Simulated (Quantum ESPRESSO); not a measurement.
Input of a Quantum ESPRESSO 7.5 run:

Contents of pw.in:

```
&CONTROL
  calculation = 'scf'
  prefix = 'pwscf'
  outdir = './tmp'
  pseudo_dir = './pseudo'
  tprnfor = .true.
  tstress = .true.
  disk_io = 'nowf'
/
&SYSTEM
  ibrav = 0
  nat = 2
  ntyp = 2
  ecutwfc = 60
  ecutrho = 440
  nbnd = 24
  occupations = 'smearing'
  smearing = 'fd'
  degauss = 0.00367493
/
&ELECTRONS
  conv_thr = 4d-10
  electron_maxstep = 120
  mixing_beta = 0.5
/
ATOMIC_SPECIES
Pt   195.0840 pt_pbe_v1.4.uspp.F.UPF
Rh   102.9055 Rh_ONCV_PBE-1.0.oncvpsp.upf
CELL_PARAMETERS angstrom
   1.3702606570    0.7911203592    4.4762400203
  -1.3702606570    0.7911203592    4.4762400203
   0.0000000000   -1.5822407183    4.4762400203
ATOMIC_POSITIONS crystal
Pt    -0.0007860000    0.0250980000   -0.0252120000
Rh     0.4980590000    0.5007730000    0.4860830000
K_POINTS automatic
11 11 11 0 0 0
```

Potentials or basis: SSSP 1.3 efficiency PBE.

The run is started by

```console
$ OMP_NUM_THREADS=1 mpirun -n 2 pw.x -nk 2 -in pw.in > pw.out
```

Predict the pressure.

5.3 GPa.

Predict the largest force.

0.852 eV/Å.

Stress tensor (GPa, compression positive):
```
 5.08  0.13 -0.15
 0.13  5.43  0.32
-0.15  0.32  5.44
```

The run has no spin-orbit coupling, so splittings on Pt are missing.

Run time: the PBE single point behind this (2 atoms in its input) needed 10 min of wall time on 2 MPI ranks of Arm Neoverse V1. The host was shared, so the time is rough.
